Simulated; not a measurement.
# P2W (C2/m): a series of runs

One crystal, P2W, is run at these levels: r2SCAN; tasks: single point, equation of state.

All numbers are computed with an electronic-structure code; they aren't measurements. Logs are shortened: lines on timing, memory, paths and dates and some standing lists are left out, and cuts for length are marked.

## Step 1: The structure

The structure is monoclinic, space group C2/m (No. 12). The conventional cell has a = 8.500 Å, b = 3.168 Å, c = 7.466 Å, α = 90.00°, β = 119.37°, γ = 90.00°. Around W (site symmetry m) lie 8 P at 2.46 to 2.64 Å. Around P (site symmetry m) lie 5 W at 2.49 to 2.64 Å and 3 P at 2.76 to 2.78 Å. P (site symmetry m) has 1 P at 2.19 Å and 3 W at 2.46 to 2.48 Å as nearest neighbours.

## Step 2: Single point, r2SCAN, 13.72 Å³/atom (volume scaled by 0.94)

The input, input.yaml:

```yaml
crystal:
  lattice:
    - [4.163240962, -1.5516643962, 0.0]
    - [4.163240962, 1.5516643962, 0.0]
    - [-3.5865982969, 0.0, 6.3737673084]
  atoms:
    - { symbol: W, position: [0.1582, 0.1582, 0.7065] }
    - { symbol: W, position: [0.8418, 0.8418, 0.2935] }
    - { symbol: P, position: [0.4012, 0.4012, 0.6032] }
    - { symbol: P, position: [0.5988, 0.5988, 0.3968] }
    - { symbol: P, position: [0.862, 0.862, 0.9759] }
    - { symbol: P, position: [0.138, 0.138, 0.0241] }
hamiltonian:
  xc: r2scan
  pseudopotentials: { kind: paw }
kpoints:
  mp_grid: { grid: [9, 9, 4] }
scf:
  occupations: { method: fermi_dirac, width: 0.05 }
output:
  forces: true
  stress: true
  eigenvalues: true
  write_density: true
  write_potential: true
  elf: true
  volumetric_format: npy
```

Potentials or basis: built-in PAW.

Launch:

```sh
> dft run input.yaml --threads 2 --pin off --max-ram 5632MiB --backend cpu --events-out ev --progress --plain --runs-dir out
```

Output:

```text
Warning: RAYON_NUM_THREADS=2 ignored (pool sized by the plan → 2); use --threads N
Engine: dft, aarch64-unknown-linux-gnu
Pseudopotentials: kind: paw
Pseudopotential: W, paw, valence charge 14, recommended cutoff 500 eV (meta_gga), W.paw
Pseudopotential: P, paw, valence charge 5, recommended cutoff 500 eV (meta_gga), P.paw
Functional definition: r2SCAN
  parameter k0 = 0.174
  parameter k1 = 0.065
  parameter a1 = 4.9479
  exchange = r2scan_x(k0 = k0, k1 = k1, a1 = a1)
  correlation = r2scan_c
Crystal: 6 atoms, lattice volume = 82.348 Å³
Basis set: ecut = 500 eV, 2083 PW (Γ), exchange–correlation on 144×144×216 points (64 copies of the dense FFT grid, shifted against one another)
Bands: 30, of which v1, the nominal top of the filled ones, is band 24 counted from 1 (23 counted from 0)
Symmetry: 4 space group operations
Space group: C2/m (ITA 12), of the structure as read, at distance tolerance 4.4e-5 Å
k-points: 95 of 324
Non-local potential: W, projectors of the file, l = 0: 3, l = 1: 2, l = 2: 2, l = 3: 1
Non-local potential: P, projectors of the file, l = 0: 2, l = 1: 2, l = 2: 2
PAW form: soft (Blöchl's): semilocal exchange-correlation on the pseudo side does not see the compensation charge
PAW frozen core: W, regenerated for the run's functional (the file was generated under x = pbe(κ = 0.804, μ = 0.2195149727645171), c = pbe(β = 0.06672455060314922))
PAW frozen core: P, regenerated for the run's functional (the file was generated under x = pbe(κ = 0.804, μ = 0.2195149727645171), c = pbe(β = 0.06672455060314922))
PAW one-centre angular grid: W, 590 points (default); XC on 160 Gauss nodes
PAW one-centre angular grid: P, 302 points (default); XC on 160 Gauss nodes
Initial density: superposition of atomic densities (neutral atoms: chi_scale 0, normalization atom), corrected by the library's trained network
Initial wavefunctions: pseudopotential atomic-orbital guess
Functional: x = r2scan, c = r2scan; τ floored in thin density (d = 2e-4 eV/Å³)
SCF iter   1: F=—  HF=-23833.151307 eV  |F-HF|=—  |Δ(HF+E_count)|=         —  Δρ=1.35e-2  dr2=2.08e-1  dr2_τ=2.25e-1  ethr=1.77e-3  ⟨swp⟩=6.8  Hψ=14455  notcnv=0  defer=5
preconditioner: auto → Kerker (q_TF=auto, 2.494 Å⁻¹)  [metal: Δε(μ)=0.073 eV  Ē_g=8.885 eV  σ=0.050 eV  W_gap=0.33  n_scr=20 (ndim 8)  ℏωp=23.1 eV  f_vac=0.000  D(μ)=1.26/eV (n_scr^D=4)]
SCF iter   2: F=—  HF=-23833.277436 eV  |F-HF|=—  |Δ(HF+E_count)|=   1.26e-1  Δρ=5.47e-3  dr2=1.47e-2  dr2_τ=5.10e-3  ethr=4.33e-4  ⟨swp⟩=2.2  Hψ=5188  notcnv=0  defer=69
SCF iter   3: F=—  HF=-23833.283027 eV  |F-HF|=—  |Δ(HF+E_count)|=   5.59e-3  Δρ=2.56e-3  dr2=2.85e-3  dr2_τ=2.67e-4  ethr=3.05e-5  ⟨swp⟩=2.6  Hψ=4459  notcnv=0  defer=69
SCF iter   4: F=—  HF=-23833.284631 eV  |F-HF|=—  |Δ(HF+E_count)|=   1.60e-3  Δρ=3.59e-4  dr2=1.35e-4  dr2_τ=9.81e-6  ethr=5.94e-6  ⟨swp⟩=2.6  Hψ=4839  notcnv=0  defer=69
SCF iter   5: F=—  HF=-23833.284648 eV  |F-HF|=—  |Δ(HF+E_count)|=   1.70e-5  Δρ=6.56e-5  dr2=3.94e-6  dr2_τ=1.04e-6  ethr=2.82e-7  ⟨swp⟩=2.0  Hψ=4061  notcnv=0  defer=69
SCF iter   6: F=—  HF=-23833.284747 eV  |F-HF|=—  |Δ(HF+E_count)|=   9.92e-5  Δρ=1.95e-5  dr2=3.03e-7  dr2_τ=2.75e-8  ethr=8.21e-9  ⟨swp⟩=2.0  Hψ=4327  notcnv=0  defer=69
SCF iter   7: F=-23833.284748 eV  HF=-23833.284748 eV  |F-HF|=2.66e-9  |Δ(HF+E_count)|=   1.64e-7  Δρ=2.77e-6  dr2=5.09e-9  dr2_τ=4.26e-10  ethr=2.08e-10  ⟨swp⟩=13.8  Hψ=22661  notcnv=0
SCF 1 converged in 7 iterations: F = -23833.284748 eV  dr2 = 5.09e-9
SCF converged after 7 iterations
Free energy (F): -23833.284748 eV
Harris-Foulkes:  -23833.284748 eV  (|F-HF|=2.66e-9)
Internal energy: -23833.272238 eV  (E = F + TS)
E sigma→0 (E₀):  -23833.278493 eV
Entropy (-TS):   -0.012510 eV (-2.085 meV/atom)
Fermi energy:    16.974357 eV
--- Per-component energies (eV) ---
  E_band       = -174.343488
  E_kinetic    = 1212.780893
  E_local      = -2051.082086  (includes V_loc(G=0)·N_el)
  E_nonlocal   = 134.741290
  E_hartree    = 793.738105
  E_xc         = -743.475360
  E_vxc        = -798.071468  (∫ρ·V_xc dr)
  E_paw        = -19491.074856  (= ΣΔE_a)
  E_vpaw       = -299.966702  (= ΣTr[D̂ρ^β])
  E_aug_tail   = -0.000094  (compensation charges beyond the density's cutoff)
  E_vtau       = 39.778318  (kinetic-family band-sum trace: ∫τ·v_τ [+ j·A + Jᵃ·Aᵃ] dr)
  E_ewald      = -3687.360863
  E_core_change = -1.539266  (= ΣΔE_core)
  E_smearing   = -0.012510  (= −TS)
  E_closure    = -0.000000  (closes the sum)
  Σ components = -23833.284748   (vs F -23833.284748, Δ=0.00e0)
--- Forces (eV/Å), atoms counted from 1 ---
  atom   1  W      0.20781712     0.00000000    -0.09240730
  atom   2  W     -0.20781712     0.00000000     0.09240730
  atom   3  P     -0.29373425     0.00000000    -0.21002594
  atom   4  P      0.29373425     0.00000000     0.21002594
  atom   5  P      0.14276183     0.00000000     0.06780485
  atom   6  P     -0.14276183     0.00000000    -0.06780485
  max |Σ_I F_I| component: 1.39e-17 eV/Å
--- Stress (GPa, compression-positive) ---
       15.648874       0.000000       0.168043
        0.000000      15.653459       0.000000
        0.168044       0.000000      17.592731
  P = ⅓ Tr σ = 16.2984 GPa (162.984 kbar)
--- Band table (eV; the first three rows and the last of 95) ---
  k-point 0: bands = ["-59.0013", "-58.9818", "-23.0046", "-22.7092", "-22.6752", "-22.6701", "-22.6402", "-22.6359", "0.1199", "2.7860", "5.1473", "7.8755", "8.2917", "9.7234", "9.7512", "12.7235", "12.9982", "13.0029", "13.2370", "13.5323", "14.3110", "14.5393", "15.0277", "16.5418", "17.6542", "18.0937", "18.9513", "20.1625", "21.3154", "21.5599"]
  k-point 1: bands = ["-59.0012", "-58.9819", "-22.9956", "-22.7152", "-22.6739", "-22.6712", "-22.6450", "-22.6349", "0.3639", "2.1567", "5.5839", "7.7977", "8.4951", "9.8046", "10.1587", "11.8974", "12.6635", "13.0145", "13.1886", "13.6971", "14.4315", "14.4503", "14.9431", "16.6727", "17.7263", "18.2133", "19.2178", "20.3764", "20.8007", "21.4819"]
  k-point 2: bands = ["-59.0011", "-58.9820", "-22.9859", "-22.7225", "-22.6721", "-22.6716", "-22.6503", "-22.6339", "0.8631", "1.3786", "5.8710", "7.7286", "9.0222", "9.8627", "10.3286", "11.2348", "12.6658", "12.9413", "13.1611", "13.5305", "13.6936", "15.2403", "15.2672", "15.7555", "18.5886", "19.0775", "19.3599", "19.4659", "19.9601", "20.9317"]
  k-point 94: bands = ["-58.9995", "-58.9802", "-22.9970", "-22.7263", "-22.7130", "-22.6745", "-22.6727", "-22.6389", "2.4291", "2.7323", "3.9787", "4.7580", "8.7332", "9.2163", "12.2465", "12.4446", "12.9896", "13.2481", "13.3041", "14.2608", "14.3900", "14.9793", "15.6262", "15.8396", "17.8439", "18.0176", "19.2184", "19.4953", "20.0298", "20.4890"]
```

Wall time 22 s (2 threads of Arm Neoverse V1, shared host); peak memory 0.8 GiB.

What came out:

```yaml
Free_energy: -23833.2847 eV
Pressure: 16.3 GPa
Largest_force: 0.361 eV/Å
Band_gap_on_the_k_mesh: none (metal or under the smearing width)
```

Caveat: the PAW data sets come from PBE, with cores solved anew for the run's functional, which leaves a small shift of forces and pressure.

## Step 3: Single point, r2SCAN, 14.02 Å³/atom (volume scaled by 0.96)

Edit input.yaml of step 2 so:

```diff
@@ -2,5 +2,5 @@
   lattice:
-    - [4.163240962, -1.5516643962, 0.0]
-    - [4.163240962, 1.5516643962, 0.0]
-    - [-3.5865982969, 0.0, 6.3737673084]
+    - [4.1925605264, -1.5625919703, 0.0]
+    - [4.1925605264, 1.5625919703, 0.0]
+    - [-3.6118568636, 0.0, 6.4186544726]
   atoms:
@@ -23,5 +23 @@
   eigenvalues: true
-  write_density: true
-  write_potential: true
-  elf: true
-  volumetric_format: npy
```

Potentials or basis: built-in PAW.

Launch:

```sh
> dft run input.yaml --threads 2 --pin off --max-ram 5632MiB --backend cpu --events-out ev --progress --plain --runs-dir out
```

Run time: 17 s. Hardware: 2 threads of Arm Neoverse V1, shared host; peak memory 0.81 GiB.

The run converged. Its results:

- Free energy: -23833.4316 eV
- Pressure: 10.7 GPa
- Largest force: 0.273 eV/Å
- Band gap on the k mesh: none (metal or under the smearing width)

Caveat: the PAW data sets come from PBE, with cores solved anew for the run's functional, which leaves a small shift of forces and pressure.

## Step 4: Single point, r2SCAN, 14.31 Å³/atom (volume scaled by 0.98)

Edit input.yaml of step 3 so:

```diff
@@ -2,5 +2,5 @@
   lattice:
-    - [4.1925605264, -1.5625919703, 0.0]
-    - [4.1925605264, 1.5625919703, 0.0]
-    - [-3.6118568636, 0.0, 6.4186544726]
+    - [4.2214756506, -1.5733688072, 0.0]
+    - [4.2214756506, 1.5733688072, 0.0]
+    - [-3.6367670084, 0.0, 6.4629224541]
   atoms:
```

Launch:

```sh
> dft run input.yaml --threads 2 --pin off --max-ram 5632MiB --backend cpu --events-out ev --progress --plain --runs-dir out
```

Wall time 18 s (2 threads of Arm Neoverse V1, shared host); peak memory 0.85 GiB.

The run converged. Its results:

```
Free energy            : -23833.5200 eV
Pressure               : 5.6 GPa
Largest force          : 0.241 eV/Å
Band gap on the k mesh : none (metal or under the smearing width)
```

Caveat: the PAW data sets come from PBE, with cores solved anew for the run's functional, which leaves a small shift of forces and pressure.

## Step 5: Single point, r2SCAN, 14.60 Å³/atom

Edit input.yaml of step 4 so:

```diff
@@ -2,5 +2,5 @@
   lattice:
-    - [4.2214756506, -1.5733688072, 0.0]
-    - [4.2214756506, 1.5733688072, 0.0]
-    - [-3.6367670084, 0.0, 6.4629224541]
+    - [4.25, -1.584, 0.0]
+    - [4.25, 1.584, 0.0]
+    - [-3.6613405039, 0.0, 6.5065921737]
   atoms:
@@ -23 +23,5 @@
   eigenvalues: true
+  write_density: true
+  write_potential: true
+  elf: true
+  volumetric_format: npy
```

Launch:

```sh
> dft run input.yaml --threads 2 --pin off --max-ram 5632MiB --backend cpu --events-out ev --progress --plain --runs-dir out
```

Run time: 22 s. Hardware: 2 threads of Arm Neoverse V1, shared host; peak memory 0.85 GiB.

The run converged. Its results:

* Free energy: -23833.5558 eV
* Pressure: 1.0 GPa
* Largest force: 0.272 eV/Å
* Band gap on the k mesh: none (metal or under the smearing width)

Caveat: the PAW data sets come from PBE, with cores solved anew for the run's functional, which leaves a small shift of forces and pressure.

## Step 6: Single point, r2SCAN, 14.89 Å³/atom (volume scaled by 1.02)

Edit input.yaml of step 5 so:

```diff
@@ -2,5 +2,5 @@
   lattice:
-    - [4.25, -1.584, 0.0]
-    - [4.25, 1.584, 0.0]
-    - [-3.6613405039, 0.0, 6.5065921737]
+    - [4.2781465156, -1.5944903719, 0.0]
+    - [4.2781465156, 1.5944903719, 0.0]
+    - [-3.6855884987, 0.0, 6.5496834439]
   atoms:
@@ -23,5 +23 @@
   eigenvalues: true
-  write_density: true
-  write_potential: true
-  elf: true
-  volumetric_format: npy
```

Potentials or basis: built-in PAW.

Launch:

```sh
> dft run input.yaml --threads 2 --pin off --max-ram 5632MiB --backend cpu --events-out ev --progress --plain --runs-dir out
```

Wall time 18 s (2 threads of Arm Neoverse V1, shared host); peak memory 0.85 GiB.

It converged, with:

```yaml
Free_energy: -23833.5444 eV
Pressure: -3.1 GPa
Largest_force: 0.340 eV/Å
Band_gap_on_the_k_mesh: none (metal or under the smearing width)
```

Caveat: the PAW data sets come from PBE, with cores solved anew for the run's functional, which leaves a small shift of forces and pressure.

## Step 7: Single point, r2SCAN, 15.18 Å³/atom (volume scaled by 1.04)

Edit input.yaml of step 6 so:

```diff
@@ -2,5 +2,5 @@
   lattice:
-    - [4.2781465156, -1.5944903719, 0.0]
-    - [4.2781465156, 1.5944903719, 0.0]
-    - [-3.6855884987, 0.0, 6.5496834439]
+    - [4.3059274662, -1.6048444957, 0.0]
+    - [4.3059274662, 1.6048444957, 0.0]
+    - [-3.7095215621, 0.0, 6.5922150476]
   atoms:
```

Launch:

```sh
> dft run input.yaml --threads 2 --pin off --max-ram 5632MiB --backend cpu --events-out ev --progress --plain --runs-dir out
```

It took 19 s on 2 threads of Arm Neoverse V1, shared host; peak memory 0.86 GiB.

The run converged. Its results:

- Free energy: -23833.4906 eV
- Pressure: -6.7 GPa
- Largest force: 0.421 eV/Å
- Band gap on the k mesh: none (metal or under the smearing width)

Caveat: the PAW data sets come from PBE, with cores solved anew for the run's functional, which leaves a small shift of forces and pressure.

## Step 8: Single point, r2SCAN, 15.48 Å³/atom (volume scaled by 1.06)

Edit input.yaml of step 7 so:

```diff
@@ -2,5 +2,5 @@
   lattice:
-    - [4.3059274662, -1.6048444957, 0.0]
-    - [4.3059274662, 1.6048444957, 0.0]
-    - [-3.7095215621, 0.0, 6.5922150476]
+    - [4.3333544953, -1.6150667107, 0.0]
+    - [4.3333544953, 1.6150667107, 0.0]
+    - [-3.733149725, 0.0, 6.6342048106]
   atoms:
@@ -23 +23,5 @@
   eigenvalues: true
+  write_density: true
+  write_potential: true
+  elf: true
+  volumetric_format: npy
```

Launch:

```sh
> dft run input.yaml --threads 2 --pin off --max-ram 5632MiB --backend cpu --events-out ev --progress --plain --runs-dir out
```

Wall time 24 s (2 threads of Arm Neoverse V1, shared host); peak memory 0.84 GiB.

The run converged. Its results:

- Free energy: -23833.3987 eV
- Pressure: -10.0 GPa
- Largest force: 0.504 eV/Å
- Band gap on the k mesh: none (metal or under the smearing width)

Caveat: the PAW data sets come from PBE, with cores solved anew for the run's functional, which leaves a small shift of forces and pressure.

## Step 9: Equation of state, r2SCAN

Potentials or basis: built-in PAW.

No new run: the results of the series are fitted here.

Results:

```yaml
Equilibrium_volume: 14.67 Å³/atom
Bulk_modulus_at_fixed_shape_and_positions: 211 GPa
Pressure_derivative_of_the_bulk_modulus: 4.4
```

Energy against volume, from the lowest point:
| volume (Å³/atom) | energy (meV/atom) |
| --- | --- |
| 13.725 | 45.17 |
| 14.017 | 20.70 |
| 14.309 | 5.97 |
| 14.601 | 0.00 |
| 14.893 | 1.90 |
| 15.185 | 10.87 |
| 15.477 | 26.18 |

Caveat: the cell was scaled at fixed shape and fractional positions, which overstates the stiffness of a crystal with free parameters, most of all of layers and chains; the PAW data sets were made with another functional, which shifts forces and pressure a little.
